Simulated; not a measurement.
Input and command of a plane-wave DFT calculation:

```yaml
crystal:
  lattice:
    - [10.7, 0.0, 0.0]
    - [0.0, 9.3, 0.0]
    - [0.0, 0.0, 1.9778103904]
  atoms:
    - { symbol: Cr, position: [0.4215293003, 0.5, 0.0], spin: 2.34 }
    - { symbol: "N", position: [0.5784706997, 0.5, 0.5], spin: 0.5 }
basis:
  ecutwfc: 420
kpoints:
  mp_grid: { grid: [1, 1, 32] }
hamiltonian:
  xc: pbe
scf:
  occupations: { method: gaussian, width: 0.05 }
output:
  forces: true
  stress: true
  eigenvalues: true
  populations: true
  write_density: true
  write_potential: true
  elf: true
  volumetric_format: npy
magnetization:
  spin_polarized: true
relax:
  adjacent_minimum: "off"
  f_tol: 0.01
  max_steps: 45
  cell: { fix: [a, b, alpha, beta, gamma], stress_tol: 0.03 }
```

```bash
dft run input.yaml --threads 2 --pin off --max-ram 5120MiB --backend cpu --events-out ev --progress --plain --runs-dir out
```

Processor: Arm Neoverse V2, 2 threads, on a host shared with other jobs.

Problem. How long does it run, and how much memory does it take?

Solution. About 4.1 min on 2 threads of Arm Neoverse V2, on a shared host, peak memory 0.58 GiB. It solves 15 bands at 17 k points (the mesh reduced by the symmetry that the task leaves, which can be less than the crystal's) with about 6283 plane waves (on the last cell), in 247 SCF iterations over 26 ionic steps.
